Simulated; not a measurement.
## Property card for Nb₂N

Method: DFT PBE, scalar-relativistic, plane waves, PAW.

Settings: cutoff 420 eV, Γ-centred mesh 12×12×8 on the computed 9-atom cell, Gaussian smearing of 0.10 eV; no spin polarisation.

The structure is relaxed at this level of theory with its symmetry kept. Whether it is the stable form of this composition wasn't checked.

```cif
data_structure
_symmetry_space_group_name_H-M 'P 1'
_symmetry_Int_Tables_number 1
_cell_length_a 5.3159
_cell_length_b 5.3159
_cell_length_c 4.9882
_cell_angle_alpha 90.000
_cell_angle_beta 90.000
_cell_angle_gamma 120.000
_cell_volume 122.07
loop_
_atom_site_label
_atom_site_type_symbol
_atom_site_fract_x
_atom_site_fract_y
_atom_site_fract_z
_atom_site_occupancy
Nb1 Nb 0.00000 0.33357 0.75131 1
Nb2 Nb 0.33357 0.00000 0.75131 1
Nb3 Nb 0.66643 0.66643 0.75131 1
Nb4 Nb 0.00000 0.66643 0.24869 1
Nb5 Nb 0.66643 0.00000 0.24869 1
Nb6 Nb 0.33357 0.33357 0.24869 1
N1 N 0.66667 0.33333 0.50000 1
N2 N 0.33333 0.66667 0.50000 1
N3 N 0.00000 0.00000 0.00000 1
```

- Space group: P-31m (No. 162)
- Volume per atom: 13.56 Å³
- Formation energy from the elements' standard states (uncorrected): -0.932 eV/atom
- Kohn–Sham band gap: none (metal)
- Density of states at the Fermi level: 3.61 states/eV per cell
- Löwdin character within 0.5 eV of the Fermi level: Nb 4d 89 %
- Bader charges (e): Nb (6 in the cell) 0.86, N (2 in the cell) -1.70, N (1 in the cell) -1.73

Spin polarisation was left out, and a magnetic state may lie lower.

Cost: 1 run of about 12 core-minutes, on Intel Xeon Processor @ 2.50GHz (Skylake/Cascade Lake) (shared hosts).